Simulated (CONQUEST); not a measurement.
## Tc under changes of volume

One of the cells (15.126 Å³/atom); the others are scaled copies at fixed shape and fractional positions:

```
CELL_PARAMETERS angstrom
2.77598 0.00000 0.00000
0.00000 2.77598 0.00000
0.00000 0.00000 3.92583
ATOMIC_POSITIONS crystal
Tc 0.00000 0.00000 0.00000
Tc 0.50000 0.50000 0.50000
```

This isn't the form of Tc at room conditions, which is hcp.

```yaml
Program: CONQUEST 1.3
Functional: PBE
Potentials_or_basis: PseudoDojo NC PBE, DZP, grid of 32 × 32 × 40 points
k_mesh: 10 × 10 × 7
Occupations: fermi-dirac, width 0.05 eV
Spin: no spin polarisation
```

| volume (Å³/atom) | energy over the lowest point (meV/atom) | pressure (GPa) |
| --- | --- | --- |
| 13.940 | 52.15 | 20.2 |
| 14.237 | 22.05 | 12.6 |
| 14.830 | 0.00 | -0.5 |
| 15.126 | 6.09 | -5.9 |
| 15.423 | ? | ? |
| 15.720 | 46.03 | -15.3 |

Q: What does the run at 15.423 Å³/atom give?

A: Energy over the lowest point 21.73 meV/atom; pressure -10.8 GPa.

Worked out: A Birch-Murnaghan fit of order 3 (a polynomial in V^(-2/3)) to the other rows has its minimum at 14.81 Å³/atom with B0 = V·E''(V) = 293 GPa and B' = 4.1. It gives 21.60 meV/atom at 15.423 Å³/atom, against the run's 21.73, and -dE/dV = -10.9 GPa, against -10.8.

Energies are extrapolated to zero smearing.

Caveats: the basis of atomic orbitals isn't converged, which shifts pressures, moduli and gaps; the run breaks the cell's symmetry a little.

Run times: 6 timed runs behind this (PBE equation of state) took 90 s to 1.9 min of wall time each (median 98 s), on one thread of Intel Xeon at 2.8 GHz (Skylake/Cascade Lake). Launch command: `OMP_NUM_THREADS=1 Conquest`. The hosts were shared with other jobs, which can slow a run.
